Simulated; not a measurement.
## Does relaxation matter for the field gradients of Na3CoN6O12?

Start: a COD entry.

Space group R-3m:H (No. 166); a = 7.8101, c = 14.8870 Å, γ = 120.00°.

| site | Wyckoff | site symmetry | x | y | z |
| --- | --- | --- | --- | --- | --- |
| Na1 | 6c | 3m | 0.0000 | 0.0000 | 0.2670 |
| Na3 | 3b | -3m | 0.0000 | 0.0000 | 0.5000 |
| Co | 3a | -3m | 0.0000 | 0.0000 | 0.0000 |
| N | 18h | .m | 0.7910 | 0.5820 | 0.4040 |
| O11 | 18h | .m | 0.7913 | 0.5827 | 0.4917 |
| O17 | 18h | .m | 0.8690 | 0.7380 | 0.3700 |

One atom of each set is listed; the run and its k-mesh use a cell of 22 atoms with edges of 6.70, 6.70, 6.71 Å.

Method: Kohn–Sham DFT, PBE, plane waves and PAW, scalar-relativistic, collinear spin, 420 eV cutoff, Γ-centred 4×4×4 k-points, Fermi–Dirac smearing 0.02 eV. Start moments as typed (μB): 4 on each Co, none on the rest. The program fits them to the shells of the files, so those used differ somewhat.

The largest force at the start is 6.0 eV/Å. Relaxing the ions at fixed cell moves them by 0.062 Å at most (atom 17, O) and 0.050 Å rms. End positions:

Na1 (0.0000, 0.0000, 0.2640)
Na3 (0.0000, 0.0000, 0.5000)
Co (0.0000, 0.0000, 0.0000)
N (0.7890, 0.5780, 0.4057)
O11 (0.7887, 0.5773, 0.4886)
O17 (0.8700, 0.7400, 0.3659)

```csv
site,moved (Å),first shell before,first shell after,V_zz before (10²¹ V/m²),η before
Na1,0.044,6 O at 2.34 Å,6 O at 2.31–2.32 Å,-0.95,0.00
Na3,0.000,12 O at 2.62–2.83 Å,12 O at 2.66–2.86 Å,0.26,0.00
Co,0.000,6 N at 1.98 Å,6 N at 1.97 Å,-1.32,0.00
N,0.037,"2 O at 1.17–1.31 Å, 1 Co at 1.98 Å","2 O at 1.23–1.25 Å, 1 Co at 1.97 Å",-6.33,0.07
O11,0.058,1 N at 1.31 Å,1 N at 1.23 Å,-20.0,0.85
O17,0.062,1 N at 1.17 Å,1 N at 1.25 Å,-18.38,0.51
```

Task: How do the gradients change?

Result: 

| site | V_zz after | η after | change of V_zz |
| --- | --- | --- | --- |
| Na1 | -0.97 | 0.00 | -0.02 |
| Na3 | -0.21 | 0.00 | -0.47 |
| Co | -0.47 | 0.00 | +0.85 |
| N | -6.62 | 0.02 | -0.29 |
| O11 | -19.22 | 0.66 | +0.80 |
| O17 | -19.33 | 0.76 | -0.95 |

The largest change of V_zz is on O17, from -18.38 to -19.33. In per cent, |V_zz| changes by +3 on Na, -64 on Co, +5 on N, -4 to +5 on O (all sites that start above 0.5). Where |V_zz| stays above 0.1, η moves most on O17, from 0.51 to 0.76. V_zz changes sign on Na3 (same axis). Forces this large mark an entry whose positions are poorly determined or wrongly transcribed.

With these PAW files V_zz is typically within 2 to 3 % of all-electron values, but misses above 10 % occur on Co. The database entry as given showed forces above 3 eV/Å or a pressure above 30 GPa, though relaxing it moves no atom far. The start moments die out, and the run ends without spin.

Run times: of two timed runs behind this (inputs of 22 atoms), the shorter took 28 s of wall time and the longer 83 s, on 4 threads of Arm Neoverse V2. Launch command: `dft run input.yaml --threads 4 --pin off --max-ram 8192MiB --backend cpu --events-out ev --progress --plain --runs-dir out`. The hosts were shared with other jobs. The program was a development build.
